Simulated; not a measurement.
# Ni3Sn2S2: structure and electronic properties, part 3 of 3

The task, for Ni3Sn2S2: relax cell and atoms.

DFT PBE, scalar-relativistic, plane waves, PAW. Earlier steps stand in the parts before.

## (4) Full relaxation

The input, input.yaml:

```yaml
crystal:
  lattice:
    - [2.7744188634, 1.6018114776, 4.4074088891]
    - [-2.7744188634, 1.6018114776, 4.4074088891]
    - [0.0, -3.2036229552, 4.4074088891]
  atoms:
    - { symbol: Ni, position: [0.0, 0.5, 0.5] }
    - { symbol: Ni, position: [0.5, 0.0, 0.5] }
    - { symbol: Ni, position: [0.5, 0.5, 0.0] }
    - { symbol: Sn, position: [0.5, 0.5, 0.5] }
    - { symbol: Sn, position: [0.0, 0.0, 0.0] }
    - { symbol: S, position: [0.2210332363, 0.2210332363, 0.2210332363] }
    - { symbol: S, position: [0.7789667637, 0.7789667637, 0.7789667637] }
basis:
  ecutwfc: 420
kpoints:
  mp_grid: { grid: [9, 9, 9] }
hamiltonian:
  xc: pbe
scf:
  occupations: { method: gaussian, width: 0.1 }
output:
  forces: true
  stress: true
  eigenvalues: true
relax:
  adjacent_minimum: "off"
  f_tol: 0.005
  max_steps: 80
  cell: { stress_tol: 0.05 }
```

The run is started by

```
dft run input.yaml --threads 2 --pin off --max-ram 5120MiB --backend cpu --events-out ev --progress --plain --runs-dir out
```

Output:

```text
Warning: RAYON_NUM_THREADS=2 ignored (pool sized by the plan → 2); use --threads N
[... 10 set-up lines as earlier in the session ...]
Crystal: 7 atoms, lattice volume = 117.522 Å³
Basis set: ecut = 420 eV, 2289 PW (Γ), exchange–correlation on 80×80×80 points (8 copies of the dense FFT grid, shifted against one another)
Bands: 57, of which v1, the nominal top of the filled ones, is band 47 counted from 1 (46 counted from 0)
[... 1 set-up line as earlier in the session ...]
Space group: R-3m (ITA 166), of the structure as read, at distance tolerance 4.9e-5 Å
k-points: 85 of 729
[... 10 set-up lines as earlier in the session ...]
SCF iter   1: F=—  HF=-31374.370831 eV  |F-HF|=—  |Δ(HF+E_count)|=         —  Δρ=3.38e-3  dr2=4.21e-3  ethr=1.77e-3  ⟨swp⟩=7.3  Hψ=19267  notcnv=0  defer=28
preconditioner: auto → Kerker (q_TF=auto, 2.629 Å⁻¹)  [metal: Δε(μ)=0.005 eV  Ē_g=12.621 eV  σ=0.100 eV  W_gap=0.03  n_scr=26 (ndim 8)  ℏωp=28.7 eV  f_vac=0.000  D(μ)=4.20/eV (n_scr^D=26)]
SCF iter   2: F=—  HF=-31374.370106 eV  |F-HF|=—  |Δ(HF+E_count)|=   7.25e-4  Δρ=1.48e-3  dr2=6.60e-4  ethr=4.48e-6  ⟨swp⟩=2.0  Hψ=9567  notcnv=0  defer=32
SCF iter   3: F=—  HF=-31374.370385 eV  |F-HF|=—  |Δ(HF+E_count)|=   2.79e-4  Δρ=4.94e-4  dr2=1.32e-4  ethr=7.02e-7  ⟨swp⟩=2.0  Hψ=6005  notcnv=0  defer=32
SCF iter   4: F=—  HF=-31374.370472 eV  |F-HF|=—  |Δ(HF+E_count)|=   8.70e-5  Δρ=1.15e-4  dr2=1.43e-5  ethr=1.40e-7  ⟨swp⟩=2.6  Hψ=6660  notcnv=0  defer=32
SCF iter   5: F=—  HF=-31374.370473 eV  |F-HF|=—  |Δ(HF+E_count)|=   5.62e-7  Δρ=3.74e-5  dr2=2.43e-6  ethr=1.52e-8  ⟨swp⟩=2.5  Hψ=6970  notcnv=0  defer=32
SCF iter   6: F=—  HF=-31374.370473 eV  |F-HF|=—  |Δ(HF+E_count)|=   9.20e-8  Δρ=2.49e-5  dr2=5.89e-7  ethr=2.58e-9  ⟨swp⟩=2.2  Hψ=6903  notcnv=0  defer=32
SCF iter   7: F=-31374.370473 eV  HF=-31374.370473 eV  |F-HF|=3.09e-8  |Δ(HF+E_count)|=   7.00e-8  Δρ=5.82e-6  dr2=3.85e-8  ethr=1.06e-10  ⟨swp⟩=7.8  Hψ=23349  notcnv=0
SCF 1 converged in 7 iterations: F = -31374.370473 eV  dr2 = 3.85e-8
relax step   1: F+E_penalty+E_count = -31374.37047272 eV  Δ(F+E_penalty+E_count) = +0.000e0 eV  max|allowed force component| = 1.381e-2 eV/Å  Δτ_max = 0.0000 Å  P = +0.158 GPa  Ω = 117.522 Å³  (7 SCF iters, dr2 threshold 1.00e-7 eV, accepted)
Crystal: 7 atoms, lattice volume = 117.883 Å³
Basis set: ecut = 420 eV, 2295 PW (Γ), exchange–correlation on 80×80×80 points (8 copies of the dense FFT grid, shifted against one another)
[... 2 set-up lines as earlier in the session ...]
iter 1 solved again at ethr=5.32e-7 eV; its pass at ethr=3.10e-3 eV (dr2=5.00e-4 eV) is discarded
SCF iter   1: F=—  HF=-31374.370820 eV  |F-HF|=—  |Δ(HF+E_count)|=         —  Δρ=5.62e-4  dr2=5.23e-4  ethr=5.32e-7  ⟨swp⟩=2.0  Hψ=20805  notcnv=0
preconditioner: auto → Kerker (q_TF=auto, 2.627 Å⁻¹)  [metal: Δε(μ)=0.006 eV  Ē_g=12.603 eV  σ=0.100 eV  W_gap=0.03  n_scr=26 (ndim 8)  ℏωp=28.6 eV  f_vac=0.000  D(μ)=4.26/eV (n_scr^D=26)]
SCF iter   2: F=—  HF=-31374.370790 eV  |F-HF|=—  |Δ(HF+E_count)|=   2.98e-5  Δρ=2.52e-4  dr2=1.65e-4  ethr=5.32e-7  ⟨swp⟩=1.0  Hψ=4845  notcnv=0
SCF iter   3: F=—  HF=-31374.370761 eV  |F-HF|=—  |Δ(HF+E_count)|=   2.91e-5  Δρ=1.22e-4  dr2=2.76e-5  ethr=1.76e-7  ⟨swp⟩=1.2  Hψ=4865  notcnv=0
SCF iter   4: F=—  HF=-31374.370747 eV  |F-HF|=—  |Δ(HF+E_count)|=   1.45e-5  Δρ=4.12e-5  dr2=1.80e-6  ethr=2.94e-8  ⟨swp⟩=2.2  Hψ=5722  notcnv=0
iter 5 did not close the SCF: its close was put off for the readings that it lacked (scf_convergence_deferred on its scf_iter line)
SCF iter   5: F=-31374.370746 eV  HF=-31374.370746 eV  |F-HF|=3.42e-8  |Δ(HF+E_count)|=   2.77e-7  Δρ=9.74e-6  dr2=1.08e-7  ethr=1.92e-9  ⟨swp⟩=2.0  Hψ=6728  notcnv=0
SCF iter   6: F=-31374.370746 eV  HF=-31374.370746 eV  |F-HF|=3.04e-9  |Δ(HF+E_count)|=  5.09e-11  Δρ=3.30e-6  dr2=2.04e-8  ethr=1.15e-10  ⟨swp⟩=2.9  Hψ=17820  notcnv=0
SCF 2 converged in 6 iterations: F = -31374.370746 eV  dr2 = 2.04e-8
relax step   2: F+E_penalty+E_count = -31374.37074626 eV  Δ(F+E_penalty+E_count) = -2.735e-4 eV  max|allowed force component| = 1.395e-2 eV/Å  Δτ_max = 0.0025 Å  P = -0.041 GPa  Ω = 117.883 Å³  energy of the carried Pulay correction = -1.118e-4 eV  (6 SCF iters, dr2 threshold 1.49e-7 eV, accepted)
Crystal: 7 atoms, lattice volume = 117.916 Å³
iter 1 solved again at ethr=1.33e-8 eV; its pass at ethr=3.10e-3 eV (dr2=1.25e-5 eV) is discarded
SCF iter   1: F=—  HF=-31374.370814 eV  |F-HF|=—  |Δ(HF+E_count)|=         —  Δρ=1.36e-4  dr2=1.46e-5  ethr=1.33e-8  ⟨swp⟩=3.0  Hψ=24772  notcnv=0
preconditioner: auto → Kerker (q_TF=auto, 2.627 Å⁻¹)  [metal: Δε(μ)=0.004 eV  Ē_g=12.604 eV  σ=0.100 eV  W_gap=0.02  n_scr=26 (ndim 8)  ℏωp=28.6 eV  f_vac=0.000  D(μ)=4.23/eV (n_scr^D=26)]
SCF iter   2: F=—  HF=-31374.370814 eV  |F-HF|=—  |Δ(HF+E_count)|=   9.59e-7  Δρ=7.56e-5  dr2=6.12e-6  ethr=1.33e-8  ⟨swp⟩=1.0  Hψ=4845  notcnv=0
SCF iter   3: F=—  HF=-31374.370812 eV  |F-HF|=—  |Δ(HF+E_count)|=   1.13e-6  Δρ=1.57e-5  dr2=5.03e-7  ethr=6.51e-9  ⟨swp⟩=2.6  Hψ=6861  notcnv=0
iter 4 did not close the SCF: its close was put off for the readings that it lacked (scf_convergence_deferred on its scf_iter line)
SCF iter   4: F=-31374.370812 eV  HF=-31374.370812 eV  |F-HF|=2.70e-8  |Δ(HF+E_count)|=   7.78e-8  Δρ=7.11e-6  dr2=3.91e-8  ethr=5.36e-10  ⟨swp⟩=2.2  Hψ=6899  notcnv=0
iter 5 did not close the SCF: its close was put off for the readings that it lacked (scf_convergence_deferred on its scf_iter line)
SCF iter   5: F=-31374.370812 eV  HF=-31374.370812 eV  |F-HF|=6.82e-9  |Δ(HF+E_count)|=   5.69e-9  Δρ=2.59e-6  dr2=7.31e-9  ethr=4.16e-11  ⟨swp⟩=2.1  Hψ=6975  notcnv=0
SCF iter   6: F=-31374.370812 eV  HF=-31374.370812 eV  |F-HF|=1.46e-10  |Δ(HF+E_count)|=  9.09e-10  Δρ=4.72e-7  dr2=4.32e-10  ethr=7.77e-12  ⟨swp⟩=1.6  Hψ=14738  notcnv=0
SCF 3 converged in 6 iterations: F = -31374.370812 eV  dr2 = 4.32e-10
relax step   3: F+E_penalty+E_count = -31374.37081230 eV  Δ(F+E_penalty+E_count) = -6.605e-5 eV  max|allowed force component| = 1.333e-2 eV/Å  Δτ_max = 0.0002 Å  P = -0.041 GPa  Ω = 117.916 Å³  energy of the carried Pulay correction = -1.221e-4 eV  (6 SCF iters, dr2 threshold 5.62e-8 eV, accepted)
Crystal: 7 atoms, lattice volume = 117.900 Å³
iter 1 solved again at ethr=5.57e-8 eV; its pass at ethr=3.10e-3 eV (dr2=5.24e-5 eV) is discarded
SCF iter   1: F=—  HF=-31374.370608 eV  |F-HF|=—  |Δ(HF+E_count)|=         —  Δρ=3.31e-4  dr2=6.16e-5  ethr=5.57e-8  ⟨swp⟩=2.3  Hψ=18699  notcnv=0
preconditioner: auto → Kerker (q_TF=auto, 2.627 Å⁻¹)  [metal: Δε(μ)=0.003 eV  Ē_g=12.610 eV  σ=0.100 eV  W_gap=0.02  n_scr=26 (ndim 8)  ℏωp=28.6 eV  f_vac=0.000  D(μ)=4.22/eV (n_scr^D=26)]
SCF iter   2: F=—  HF=-31374.370605 eV  |F-HF|=—  |Δ(HF+E_count)|=   2.86e-6  Δρ=1.50e-4  dr2=1.40e-5  ethr=5.57e-8  ⟨swp⟩=1.0  Hψ=4847  notcnv=0
SCF iter   3: F=—  HF=-31374.370598 eV  |F-HF|=—  |Δ(HF+E_count)|=   7.15e-6  Δρ=4.93e-5  dr2=1.87e-6  ethr=1.49e-8  ⟨swp⟩=2.2  Hψ=6894  notcnv=0
SCF iter   4: F=—  HF=-31374.370600 eV  |F-HF|=—  |Δ(HF+E_count)|=   1.73e-6  Δρ=1.39e-5  dr2=2.61e-7  ethr=1.99e-9  ⟨swp⟩=2.0  Hψ=6977  notcnv=0
SCF iter   5: F=—  HF=-31374.370600 eV  |F-HF|=—  |Δ(HF+E_count)|=   2.75e-8  Δρ=4.33e-6  dr2=2.18e-8  ethr=2.78e-10  ⟨swp⟩=1.1  Hψ=4858  notcnv=0
SCF iter   6: F=-31374.370600 eV  HF=-31374.370600 eV  |F-HF|=2.73e-10  |Δ(HF+E_count)|=  8.15e-10  Δρ=8.83e-7  dr2=9.25e-10  ethr=1.18e-11  ⟨swp⟩=4.1  Hψ=17302  notcnv=0
SCF 4 converged in 6 iterations: F = -31374.370600 eV  dr2 = 9.25e-10
relax step   4: F+E_penalty+E_count = -31374.37059963 eV  Δ(F+E_penalty+E_count) = +2.127e-4 eV  max|allowed force component| = 5.879e-2 eV/Å  Δτ_max = 0.0047 Å  P = +0.137 GPa  Ω = 117.900 Å³  energy of the carried Pulay correction = -1.172e-4 eV  (6 SCF iters, dr2 threshold 1.11e-8 eV, rejected (line search))
Crystal: 7 atoms, lattice volume = 117.904 Å³
iter 1 solved again at ethr=4.20e-8 eV; its pass at ethr=3.10e-3 eV (dr2=3.95e-5 eV) is discarded
SCF iter   1: F=—  HF=-31374.370840 eV  |F-HF|=—  |Δ(HF+E_count)|=         —  Δρ=2.75e-4  dr2=4.50e-5  ethr=4.20e-8  ⟨swp⟩=2.3  Hψ=20032  notcnv=0
preconditioner: auto → Kerker (q_TF=auto, 2.627 Å⁻¹)  [metal: Δε(μ)=0.003 eV  Ē_g=12.605 eV  σ=0.100 eV  W_gap=0.02  n_scr=26 (ndim 8)  ℏωp=28.6 eV  f_vac=0.000  D(μ)=4.22/eV (n_scr^D=26)]
SCF iter   2: F=—  HF=-31374.370842 eV  |F-HF|=—  |Δ(HF+E_count)|=   1.74e-6  Δρ=1.22e-4  dr2=9.76e-6  ethr=4.20e-8  ⟨swp⟩=1.0  Hψ=4845  notcnv=0
SCF iter   3: F=—  HF=-31374.370832 eV  |F-HF|=—  |Δ(HF+E_count)|=   1.01e-5  Δρ=4.18e-5  dr2=1.38e-6  ethr=1.04e-8  ⟨swp⟩=2.2  Hψ=6492  notcnv=0
SCF iter   4: F=—  HF=-31374.370831 eV  |F-HF|=—  |Δ(HF+E_count)|=   8.48e-7  Δρ=1.17e-5  dr2=1.83e-7  ethr=1.46e-9  ⟨swp⟩=2.0  Hψ=6452  notcnv=0
SCF iter   5: F=—  HF=-31374.370831 eV  |F-HF|=—  |Δ(HF+E_count)|=   2.45e-8  Δρ=3.32e-6  dr2=1.35e-8  ethr=1.95e-10  ⟨swp⟩=1.3  Hψ=5706  notcnv=0
SCF iter   6: F=—  HF=-31374.370831 eV  |F-HF|=—  |Δ(HF+E_count)|=   1.37e-9  Δρ=6.92e-7  dr2=7.13e-10  ethr=1.43e-11  ⟨swp⟩=2.2  Hψ=6637  notcnv=0
SCF iter   7: F=—  HF=-31374.370831 eV  |F-HF|=—  |Δ(HF+E_count)|=  8.00e-11  Δρ=2.37e-7  dr2=9.07e-11  ethr=1.00e-12  ⟨swp⟩=2.1  Hψ=7290  notcnv=0
SCF iter   8: F=-31374.370831 eV  HF=-31374.370831 eV  |F-HF|=3.64e-12  |Δ(HF+E_count)|=  1.09e-11  Δρ=6.76e-8  dr2=8.76e-12  ethr=1.00e-12  ⟨swp⟩=4.1  Hψ=16844  notcnv=0
SCF 5 converged in 8 iterations: F = -31374.370831 eV  dr2 = 8.76e-12
relax step   5: F+E_penalty+E_count = -31374.37083063 eV  Δ(F+E_penalty+E_count) = -1.832e-5 eV  max|allowed force component| = 6.474e-5 eV/Å  Δτ_max = 0.0008 Å  P = +0.000 GPa  Ω = 117.904 Å³  energy of the carried Pulay correction = -1.185e-4 eV  (8 SCF iters, accepted)
[... 1 set-up line as earlier in the session ...]
iter 1 solved again at ethr=6.86e-7 eV; its pass at ethr=3.10e-3 eV (dr2=6.45e-4 eV) is discarded
SCF iter   1: F=—  HF=-31374.370787 eV  |F-HF|=—  |Δ(HF+E_count)|=         —  Δρ=1.37e-4  dr2=4.62e-7  ethr=6.86e-7  ⟨swp⟩=3.1  Hψ=30657  notcnv=0
eigensolver tolerance schedule: the retry pair's looser diagonalisation over-reported the residual by 1393.78 of it (diagonalisation noise at 0.45 of the residual, at the tolerance the schedule requests for it); recorded, not acted on — ethr = c·dr2/N_el stays at c = 1.0e-1
SCF iter   2: F=—  HF=-31374.370898 eV  |F-HF|=—  |Δ(HF+E_count)|=   1.11e-4  Δρ=6.95e-5  dr2=1.21e-7  ethr=4.92e-10  ⟨swp⟩=2.5  Hψ=9277  notcnv=0
SCF iter   3: F=—  HF=-31374.370935 eV  |F-HF|=—  |Δ(HF+E_count)|=   3.78e-5  Δρ=1.54e-6  dr2=2.02e-10  ethr=1.28e-10  ⟨swp⟩=1.1  Hψ=4859  notcnv=0
SCF iter   4: F=—  HF=-31374.370935 eV  |F-HF|=—  |Δ(HF+E_count)|=   1.69e-8  Δρ=2.50e-7  dr2=7.76e-11  ethr=1.00e-12  ⟨swp⟩=2.2  Hψ=7533  notcnv=0
iter 5 did not close the SCF: its close was put off for the readings that it lacked (scf_convergence_deferred on its scf_iter line)
SCF iter   5: F=-31374.370935 eV  HF=-31374.370935 eV  |F-HF|=7.28e-12  |Δ(HF+E_count)|=  2.55e-11  Δρ=8.21e-8  dr2=1.39e-11  ethr=1.00e-12  ⟨swp⟩=1.0  Hψ=4845  notcnv=0
iter 6 did not close the SCF: its close was put off for the readings that it lacked (scf_convergence_deferred on its scf_iter line)
SCF iter   6: F=-31374.370935 eV  HF=-31374.370935 eV  |F-HF|=7.28e-12  |Δ(HF+E_count)|=    0.00e0  Δρ=3.02e-8  dr2=2.28e-12  ethr=1.00e-12  ⟨swp⟩=1.0  Hψ=4845  notcnv=0
iter 7 did not close the SCF: its close was put off for the readings that it lacked (scf_convergence_deferred on its scf_iter line)
SCF iter   7: F=-31374.370935 eV  HF=-31374.370935 eV  |F-HF|=7.28e-12  |Δ(HF+E_count)|=  1.46e-11  Δρ=2.08e-8  dr2=5.99e-13  ethr=1.00e-12  ⟨swp⟩=1.0  Hψ=4845  notcnv=0
iter 8 did not close the SCF: its close was put off for the readings that it lacked (scf_convergence_deferred on its scf_iter line)
SCF iter   8: F=-31374.370935 eV  HF=-31374.370935 eV  |F-HF|=1.09e-11  |Δ(HF+E_count)|=  1.46e-11  Δρ=5.70e-9  dr2=6.45e-14  ethr=1.00e-12  ⟨swp⟩=1.0  Hψ=4845  notcnv=0
SCF iter   9: F=-31374.370935 eV  HF=-31374.370935 eV  |F-HF|=1.46e-11  |Δ(HF+E_count)|=    0.00e0  Δρ=1.17e-9  dr2=1.47e-15  ethr=1.00e-12  ⟨swp⟩=1.8  Hψ=10507  notcnv=0
SCF 6 converged in 9 iterations: F = -31374.370935 eV  dr2 = 1.47e-15
relax step   6: F+E_penalty+E_count = -31374.37093545 eV  Δ(F+E_penalty+E_count) = -1.048e-4 eV  max|allowed force component| = 7.511e-5 eV/Å  Δτ_max = 0.0000 Å  P = -0.001 GPa  Ω = 117.904 Å³  stress off target by 3.49e-3 GPa  SCF on the basis re-selected at this cell (its energy is not comparable with the rows above)  (9 SCF iters)
basis re-selected at this cell: Δ(F+E_penalty+E_count) = -1.048e-4 eV, ΔP = -0.001 GPa vs the last step (what re-selecting the basis moved, of the pressure what is left beyond the Pulay correction that the steps carried, after the strain that the cell walked since its last selection, with what the two solves' SCF thresholds leave and, on support functions, any second-order correction that the steps lacked; it is no measure of the basis error at this ecutwfc). This SCF's stress stands 3.49e-3 GPa from its target on what of the cell is left free (relax.cell.stress_tol is 5.00e-2 GPa) and its largest allowed force component is 7.51e-5 eV/Å (relax.f_tol is 5.00e-3 eV/Å): within both
SCF converged after 9 iterations
Free energy (F): -31374.370935 eV
Harris-Foulkes:  -31374.370935 eV  (|F-HF|=1.46e-11)
Internal energy: -31374.349814 eV  (E = F + TS)
E sigma→0 (E₀):  -31374.360375 eV
Entropy (-TS):   -0.021122 eV (-3.017 meV/atom)
Fermi energy:    12.558906 eV
--- Per-component energies (eV) ---
  E_band       = -1212.381382
  E_kinetic    = 1441.953946
  E_local      = -16200.465022  (includes V_loc(G=0)·N_el)
  E_nonlocal   = 1912.513177
  E_hartree    = 7324.652734
  E_xc         = -1214.484771
  E_vxc        = -696.136452  (∫ρ·V_xc dr)
  E_paw        = -14375.130015  (= ΣΔE_a)
  E_vpaw       = -2319.554020  (= ΣTr[D̂ρ^β])
  E_aug_tail   = 0.001523  (compensation charges beyond the density's cutoff)
  E_ewald      = -10263.391385
  E_smearing   = -0.021122  (= −TS)
  E_closure    = -0.000000  (closes the sum)
  Σ components = -31374.370935   (vs F -31374.370935, Δ=0.00e0)
--- Forces (eV/Å), atoms counted from 1 ---
  atom   1  Ni    -0.00000000    -0.00000000    -0.00000000
  atom   2  Ni    -0.00000000     0.00000000     0.00000000
  atom   3  Ni     0.00000000    -0.00000000     0.00000000
  atom   4  Sn    -0.00000000     0.00000000    -0.00000000
  atom   5  Sn    -0.00000000     0.00000000    -0.00000000
  atom   6  S      0.00000000     0.00000000     0.00007511
  atom   7  S     -0.00000000    -0.00000000    -0.00007511
  max |Σ_I F_I| component: 2.08e-17 eV/Å
--- Stress (GPa, compression-positive) ---
       -0.002684       0.000000      -0.000000
        0.000000      -0.002684      -0.000000
       -0.000000      -0.000000       0.003488
  P = ⅓ Tr σ = -0.0006 GPa (-0.006 kbar)
--- Band table (eV; the first three rows and the last of 85) ---
  k-point 0: bands = ["-90.6130", "-90.6094", "-90.6094", "-51.2993", "-51.2754", "-51.2754", "-50.9552", "-50.9344", "-50.9344", "-50.8696", "-50.8696", "-50.8549", "-9.0705", "-9.0705", "-9.0107", "-9.0107", "-9.0014", "-8.9660", "-8.9336", "-8.9336", "-8.8610", "-8.8610", "-2.0861", "-0.5509", "4.3987", "6.0153", "6.8298", "6.8639", "6.8639", "8.0900", "8.8682", "8.8682", "9.9607", "9.9647", "9.9647", "10.0770", "10.0770", "10.3967", "10.5649", "10.5649", "10.8179", "10.8179", "11.1716", "11.2457", "11.2457", "11.8492", "12.0949", "12.3063", "12.3063", "12.7216", "15.5657", "15.5657", "15.8206", "15.8206", "16.5402", "20.2951", "22.1066"]
  k-point 1: bands = ["-90.6129", "-90.6095", "-90.6094", "-51.2987", "-51.2760", "-51.2754", "-50.9546", "-50.9349", "-50.9343", "-50.8697", "-50.8692", "-50.8553", "-9.0702", "-9.0701", "-9.0098", "-9.0095", "-9.0006", "-8.9663", "-8.9342", "-8.9341", "-8.8612", "-8.8608", "-2.0386", "-0.5921", "4.3737", "5.8895", "6.7988", "6.8854", "6.8896", "8.0536", "8.7262", "8.9161", "9.7942", "9.8899", "9.9645", "10.0514", "10.1259", "10.4920", "10.5914", "10.6129", "10.8510", "10.9314", "11.1732", "11.2728", "11.2906", "11.8931", "12.1858", "12.3572", "12.5675", "12.7956", "15.2824", "15.3214", "15.9244", "16.2500", "16.6104", "20.2102", "21.5586"]
  k-point 2: bands = ["-90.6126", "-90.6097", "-90.6094", "-51.2968", "-51.2777", "-51.2753", "-50.9531", "-50.9364", "-50.9341", "-50.8700", "-50.8683", "-50.8565", "-9.0695", "-9.0691", "-9.0077", "-9.0064", "-8.9985", "-8.9671", "-8.9361", "-8.9357", "-8.8617", "-8.8603", "-1.9009", "-0.7135", "4.3189", "5.5079", "6.7658", "6.9568", "7.1101", "7.9186", "8.3861", "8.9690", "9.6001", "9.7788", "9.8889", "10.0336", "10.2005", "10.5561", "10.6874", "10.7577", "10.9297", "11.1149", "11.1725", "11.2896", "11.3904", "12.0260", "12.1870", "12.5468", "12.9435", "13.4743", "14.8238", "15.0622", "15.9504", "16.9862", "17.0431", "19.7832", "20.5944"]
  k-point 84: bands = ["-90.6129", "-90.6095", "-90.6094", "-51.2987", "-51.2760", "-51.2754", "-50.9547", "-50.9349", "-50.9343", "-50.8697", "-50.8692", "-50.8553", "-9.0668", "-9.0665", "-8.9995", "-8.9976", "-8.9953", "-8.9675", "-8.9390", "-8.9386", "-8.8641", "-8.8638", "-1.2951", "-1.2063", "3.8514", "4.7788", "6.9261", "7.0469", "7.8836", "7.9629", "8.0207", "8.6666", "8.7358", "9.7250", "9.8993", "9.9858", "9.9960", "10.4599", "10.8434", "10.8519", "11.1338", "11.1494", "11.1867", "11.7271", "11.7895", "12.2173", "12.4312", "12.5862", "13.7619", "14.8468", "15.6084", "15.6888", "15.8545", "17.8603", "18.1340", "18.9252", "19.6666"]
--- Relaxed structure (5 steps of the walk, 4 accepted, 1 SCFs on fresh bases) ---
  F+E_penalty+E_count = -31374.37093545 eV   max|allowed force component| = 7.511e-5 eV/Å   (the final SCF, on the basis selected at the relaxed cell)
  cell:  # Å, volume = 117.9042 Å³
    - [2.7809469874892088, 1.6055804918289736, 4.401020018069102]
    - [-2.7809469874892088, 1.6055804918289736, 4.401020018069102]
    - [3.832324974618028e-34, -3.2111609836579467, 4.401020018069102]
  atoms:
    - { symbol: Ni, position: [0.0, 0.5, 0.5] }
    - { symbol: Ni, position: [0.5, 0.0, 0.5] }
    - { symbol: Ni, position: [0.5, 0.5, 0.0] }
    - { symbol: Sn, position: [0.49999999999999994, 0.49999999999999994, 0.5000000000000001] }
    - { symbol: Sn, position: [2.049961401673093e-21, 2.049961401673109e-21, 2.049961401673089e-21] }
    - { symbol: S, position: [0.22129895208316577, 0.22129895208316577, 0.22129895208316583] }
    - { symbol: S, position: [0.7787010479168343, 0.7787010479168343, 0.7787010479168344] }
```

Wall time 4.6 min (2 threads of Intel Xeon at 2.50GHz (Skylake/Cascade Lake), shared host); peak memory 0.76 GiB.

The steps of the relaxation:

| step | E - E(step 1) (eV/cell) | largest force component (eV/Å) | pressure (GPa) | volume (Å³) |
| --- | --- | --- | --- | --- |
| 1 | 0.0000 | 0.0138 | 0.16 | 117.52 |
| 2 | -0.0003 | 0.0140 | -0.04 | 117.88 |
| 3 | -0.0003 | 0.0133 | -0.04 | 117.92 |
| 4 | -0.0001 | 0.0588 | 0.14 | 117.90 |
| 5 | -0.0004 | 0.0001 | 0.00 | 117.90 |
| 6 | -0.0005 | 0.0001 | 0.00 | 117.90 |

Step 1 is the start. Step 6 repeats the geometry before it on a plane-wave basis chosen anew for that cell, so its energy need not be comparable with the rows above. Step 4 was tried and not accepted.

Lengths and angles in the start's conventional setting:

|  | before | after | change |
| --- | --- | --- | --- |
| a (Å) | 5.549 | 5.562 | +0.2 % |
| b (Å) | 5.549 | 5.562 | +0.2 % |
| c (Å) | 13.222 | 13.203 | -0.1 % |
| volume (Å³/atom) | 16.79 | 16.84 | +0.3 % |
| shortest distance (Å) | 2.184 | 2.183 | 0.0 % |
| space group (0.01 Å) | R-3m | R-3m | same |

Forces and stress were held to the start's 12 operations: a distortion of lower symmetry was not tested.

## (5) Summary of results

This closing draws on all 3 parts. Changes of volume or cell count from the first structure of part 1.

| quantity | value |
| --- | --- |
| relaxed cell (conventional) | a = 5.562 Å, b = 5.562 Å, c = 13.203 Å, α = 90.00°, β = 90.00°, γ = 120.00° |
| space group (0.01 Å) | R-3m (No. 166) |
| volume | 16.84 Å³/atom |
| formation energy (elements from runs with the same settings, not shown) | -0.38 eV/atom |

**Reading.** The relaxed volume is 4.1 % larger than at the start. PBE usually gives cells somewhat too large. Measured lattice constant a of Ni3Sn2S2: 5.46771 Å (293 K; powder; “Electron and phonon transport in shandite-structured Ni3Sn2S2”, 2016, arxiv:1609.08085). This calculation gives 5.562 Å (+1.7 %). A measured lattice constant c of Ni3Sn2S2 is 13.1922 Å (293 K; powder; “Electron and phonon transport in shandite-structured Ni3Sn2S2”, 2016, arxiv:1609.08085); the calculated 13.203 Å misses it by +0.1 %. That is the cell relaxed with PBE, without thermal expansion or zero-point motion. Spin polarisation is off in the runs that give these values; a magnetic solution could lie lower.
